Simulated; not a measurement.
I need a single point of KMgAs, space group P4/nmm. Use the program's Python interface. Level of theory: PBE, PAW, the default cutoff (420 eV here), 3×3×2 k-points, fixed occupations, D3BJATM dispersion.

`kmgas.cif`
```cif
data_KMgAs
_cell_length_a 4.552633
_cell_length_b 4.552633
_cell_length_c 7.733568
_cell_angle_alpha 90.00000
_cell_angle_beta 90.00000
_cell_angle_gamma 90.00000
_symmetry_space_group_name_H-M 'P 1'
_symmetry_Int_Tables_number 1
loop_
_symmetry_equiv_pos_as_xyz
'x, y, z'
loop_
_atom_site_label
_atom_site_type_symbol
_atom_site_fract_x
_atom_site_fract_y
_atom_site_fract_z
K1 K    0.000000    0.500000    0.357206
K2 K    0.500000    0.000000    0.642794
Mg3 Mg    0.000000    0.000000    0.000000
Mg4 Mg    0.500000    0.500000    0.000000
As5 As    0.000000    0.500000    0.808984
As6 As    0.500000    0.000000    0.191016
```

`scf.py`
```python
'''SCF run for KMgAs.'''

import dft as az
from ase.io import read
import numpy as np
import pandas as pd

atoms = read('kmgas.cif')
structure = az.Crystal.from_ase(atoms)

# the calculation
job = (
    structure.calculation()
    .functional('PBE', dispersion='d3bjatm')  # exchange and correlation
    .pseudopotentials('paw')  # how the cores are treated
    .kpoints(length=14)  # finer meshes matter most for metals
    .occupations('fixed')
    .potential()  # keep the local potentials
    .bader_charges()
)
result = job.run(threads=1, backend='cpu')
r = result.report

for key in ('converged', 'n_iterations', 'n_electrons', 'n_kpoints', 'n_pw', 'n_symmetry_ops', 'free_energy_ev', 'fermi_energy_ev'):
    print(f'{key:18s} {r[key]}')

v = result.potential()
line = v.v_es_ev.mean(axis=(0, 1))
print('planar mean of the electrostatic potential along the third grid axis (eV):')
print(np.round(line[:: max(len(line) // 12, 1)], 3))

basins = result.bader_charges()
frame = pd.DataFrame([(a.symbol, a.partial_charge_e, a.basin.volume_ang3) for a in basins.atoms], columns=['atom', 'charge (e)', 'volume (A^3)'])
print(frame.round(3).to_string())
print('sum of charges', round(frame['charge (e)'].sum(), 4), ' sum of volumes', round(frame['volume (A^3)'].sum(), 3))

print(job.to_yaml())
```

Output of `python scf.py`:
```text
DeckWarning: basis.ecutwfc = 420 eV, auto-derived from the records' recommended cutoffs: set by K (normal level)
converged          True
n_iterations       6
n_electrons        68.0
n_kpoints          6
n_pw               3105
n_symmetry_ops     16
free_energy_ev     -16641.097672047435
fermi_energy_ev    5.796944312497449
planar mean of the electrostatic potential along the third grid axis (eV):
[-3.13   2.537  5.182  5.692  3.435  2.94   5.286  6.267  3.79   3.004
  4.413  6.072  3.97  -1.003]
  atom  charge (e)  volume (A^3)
0    K       0.728        23.721
1    K       0.728        23.721
2   Mg       1.518         7.445
3   Mg       1.518         7.445
4   As      -2.246        48.979
5   As      -2.246        48.978
sum of charges -0.0  sum of volumes 160.29
crystal:
  lattice:
    - [4.552633, 0.0, 0.0]
    - [0.0, 4.552633, 0.0]
    - [0.0, 0.0, 7.733568]
  atoms:
    - { symbol: K, position: [0.0, 0.5, 0.357206] }
    - { symbol: K, position: [0.5, 0.0, 0.642794] }
    - { symbol: Mg, position: [0.0, 0.0, 0.0] }
    - { symbol: Mg, position: [0.5, 0.5, 0.0] }
    - { symbol: As, position: [0.0, 0.5, 0.8089839999999999] }
    - { symbol: As, position: [0.5, 0.0, 0.19101599999999996] }
kpoints:
  mp_grid:
    grid: [3, 3, 2]
hamiltonian:
  xc: pbe
  dispersion: d3bjatm
  pseudopotentials:
    kind: paw
scf:
  occupations:
    method: fixed
output:
  write_potential: true
  bader: true
```
(Warnings from the package without file and line.)

Caveats:
- Absolute energies stand on the zero of these potentials, so only differences at equal settings mean something. A total without «per atom» is that of the cell as typed.
- The Fermi level of a run with fixed occupations marks the highest occupied state on its mesh, not mid-gap.
- An absolute Fermi energy rests on an arbitrary zero of the periodic potential and has no direct meaning.
- Bader volumes count only the part of each basin above a small density, so their sum can fall short of the cell.
- This cell is a computed structure, which may not be the phase found in nature.
- Wall time of the script: 30 s on 1 thread of Intel(R) Xeon(R) 6975P-C (Granite Rapids), with other jobs on the host, peak memory 0.53 GiB.

(Lines on the test bed's own set-up are left out of the output.)
